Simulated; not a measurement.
Input and command of a plane-wave DFT calculation:

```yaml
crystal:
  lattice:
    - [-7.3704166232, -6.3829680322, 6.7579086874]
    - [7.3704166232, -6.3829680322, -6.7579086874]
    - [7.3704166232, 6.3829680322, 6.7579086874]
  atoms:
    - { symbol: Co, position: [0.75, 0.875, 0.125], spin: 2.0 }
    - { symbol: Zr, position: [0.5055096656, 0.5097390988, 0.0025614081] }
    - { symbol: Zr, position: [0.75, 0.1185656131, 0.3685656131] }
    - { symbol: Zr, position: [0.5055096656, 0.7529482576, 0.2457705669] }
    - { symbol: Zr, position: [0.25, 0.375, 0.125] }
    - { symbol: Zr, position: [0.75, 0.375, 0.625] }
    - { symbol: Zr, position: [-0.0055096656, -0.0029482576, 0.0042294331] }
    - { symbol: Zr, position: [0.4978064671, -0.0006083257, 0.4955934383] }
    - { symbol: Zr, position: [0.25, 0.6230416533, 0.3730416533] }
    - { symbol: Zr, position: [0.75, 0.6314343869, 0.8814343869] }
    - { symbol: Zr, position: [-0.0055096656, 0.2402609012, 0.2474385919] }
    - { symbol: Zr, position: [0.4978064671, 0.2522130288, 0.7484147928] }
    - { symbol: Zr, position: [0.25, 0.875, 0.625] }
    - { symbol: Zr, position: [0.0021935329, 0.4977869712, 0.5015852072] }
    - { symbol: Zr, position: [0.25, 0.1269583467, 0.8769583467] }
    - { symbol: Zr, position: [0.0021935329, 0.7506083257, 0.7544065617] }
    - { symbol: S, position: [0.0601392703, 0.9164559888, 0.6450666989] }
    - { symbol: S, position: [0.8124169807, 0.54235033, 0.5200666507] }
    - { symbol: S, position: [0.0581293665, 0.1652791614, 0.894516749] }
    - { symbol: S, position: [0.81068306, 0.7921565272, 0.7690895074] }
    - { symbol: S, position: [0.5609632278, 0.4198607771, 0.6444234121] }
    - { symbol: S, position: [0.0581293665, 0.4136126175, 0.1428502052] }
    - { symbol: S, position: [0.3079605219, 0.0410686196, 0.5168919023] }
    - { symbol: S, position: [0.8006529843, 0.0268761648, 0.0237768195] }
    - { symbol: S, position: [0.5726622826, 0.6859157978, 0.909415926] }
    - { symbol: S, position: [0.0601392703, 0.6650725714, 0.3936832815] }
    - { symbol: S, position: [0.3098307634, 0.2944304666, 0.7694693567] }
    - { symbol: S, position: [0.81068306, 0.2915935526, 0.2685265328] }
    - { symbol: S, position: [0.5726622826, 0.9132463566, 0.1367464848] }
    - { symbol: S, position: [0.309243364, 0.5419154881, 0.017327876] }
    - { symbol: S, position: [0.5609632278, 0.1665398157, 0.3911024507] }
    - { symbol: S, position: [0.3098307634, 0.7903614067, 0.2654002969] }
    - { symbol: S, position: [0.6993470157, 0.7231238352, 0.2262231805] }
    - { symbol: S, position: [0.4418706335, 0.3363873825, 0.1071497948] }
    - { symbol: S, position: [0.68931694, 0.9578434728, 0.4809104926] }
    - { symbol: S, position: [0.4418706335, 0.5847208386, 0.355483251] }
    - { symbol: S, position: [0.190756636, 0.2080845119, 0.232672124] }
    - { symbol: S, position: [0.6875830193, 0.20764967, 0.7299333493] }
    - { symbol: S, position: [0.9273377174, 0.8367536434, 0.1132535152] }
    - { symbol: S, position: [0.4398607297, 0.8335440112, 0.6049333011] }
    - { symbol: S, position: [0.1901692366, 0.4555695334, 0.4805306433] }
    - { symbol: S, position: [0.68931694, 0.4584064474, 0.9814734672] }
    - { symbol: S, position: [0.9273377174, 0.0640842022, 0.340584074] }
    - { symbol: S, position: [0.4398607297, 0.0849274286, 0.8563167185] }
    - { symbol: S, position: [0.1920394781, 0.7089313804, 0.7331080977] }
    - { symbol: S, position: [0.9390367722, 0.3301392229, 0.6055765879] }
    - { symbol: S, position: [0.1901692366, 0.9596385933, 0.9845997031] }
    - { symbol: S, position: [0.9390367722, 0.5834601843, 0.8588975493] }
  host:
    lattice:
      - [3.6852083116, 0.0, 0.0]
      - [-1.8426041558, 3.1914840161, 0.0]
      - [0.0, 0.0, 6.7579086874]
    atoms:
      - { symbol: Zr, position: [0.0, 0.0, 0.0] }
      - { symbol: S, position: [0.6666666667, 0.3333333333, 0.7856836291] }
      - { symbol: S, position: [0.3333333333, 0.6666666667, 0.2143163709] }
total_charge: -1
basis:
  ecutwfc: 420
  xc_grid: 2
kpoints:
  mp_grid: { grid: [2, 2, 2], shift: [0.5, 0.5, 0.5] }
hamiltonian:
  xc: pbe
scf:
  occupations: { method: gaussian, width: 0.01 }
output:
  forces: true
  stress: false
  eigenvalues: true
  populations: true
  charged_corrections:
    defect_position: [0.75, 0.875, 0.125]
    epsilon: [[53.0185, 0.0, 0.0], [0.0, 53.0185, 0.0], [0.0, 0.0, 3.7275]]
  write_density: true
  write_potential: true
  elf: true
  volumetric_format: npy
magnetization:
  spin_polarized: true
relax:
  adjacent_minimum: "off"
  f_tol: 0.025
  max_steps: 45
```

```bash
dft run input.yaml --threads 4 --pin off --max-ram 10240MiB --backend cpu --events-out ev --progress --plain --runs-dir out
```

Processor: Oxide Virtual Turin-like Processor (Zen 5), 4 threads, on a host shared with other jobs.

Problem. Estimate time, memory and problem size.

Solution. About 3.2 min on 4 threads of Oxide Virtual Turin-like Processor (Zen 5) (shared host), peak memory 6.5 GiB. It solves 244 bands at 4 k points (the mesh reduced by symmetry) with about 24871 plane waves, in 19 SCF iterations over 2 ionic steps.
